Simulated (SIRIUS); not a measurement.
# LiBr under changes of volume

One of the cells (21.228 Å³/atom); the others are scaled copies at fixed shape and fractional positions:

```
CELL_PARAMETERS angstrom
0.00000 2.76887 2.76887
2.76887 0.00000 2.76887
2.76887 2.76887 0.00000
ATOMIC_POSITIONS crystal
Br 0.50000 0.50000 0.50000
Li 0.00000 0.00000 0.00000
```

- Program: SIRIUS 7.12.0
- Functional: PBE
- Potentials or basis: all-electron FP-LAPW
- Cutoff: 167 eV
- Basis: apw+lo standard
- k mesh: 8 × 8 × 8
- Occupations: fermi-dirac, width 0.05 eV
- Spin: no spin polarisation

```csv
volume (Å³/atom),energy over the lowest point (meV/atom),gap on the mesh (eV)
19.563,7.43,5.22
19.979,3.20,5.12
20.395,0.66,5.03
21.228,0.00,4.86
21.644,?,?
22.060,4.20,4.70
```

**Question.** What does the run at 21.644 Å³/atom give?

**Answer.** Energy over the lowest point 1.51 meV/atom; gap on the mesh 4.78 eV.

Worked out: A Birch-Murnaghan fit of order 3 (a polynomial in V^(-2/3)) to the other rows has its minimum at 20.91 Å³/atom with B0 = V·E''(V) = 26 GPa and B' = 4.7. It gives 1.56 meV/atom at 21.644 Å³/atom, against the run's 1.51. A straight line through the other rows of the gap, of slope -4.31 eV per unit of ln V (its deformation potential), gives 4.78 eV, against the run's 4.78.

Energies are extrapolated to zero smearing.

Spin-orbit coupling on Br is left out.

Cost: 6 timed runs behind this (PBE equation of state; inputs of 2 atoms) took 35 to 38 s of wall time each (median 37 s), on one thread of Arm Neoverse V1. The hosts were shared with other jobs.
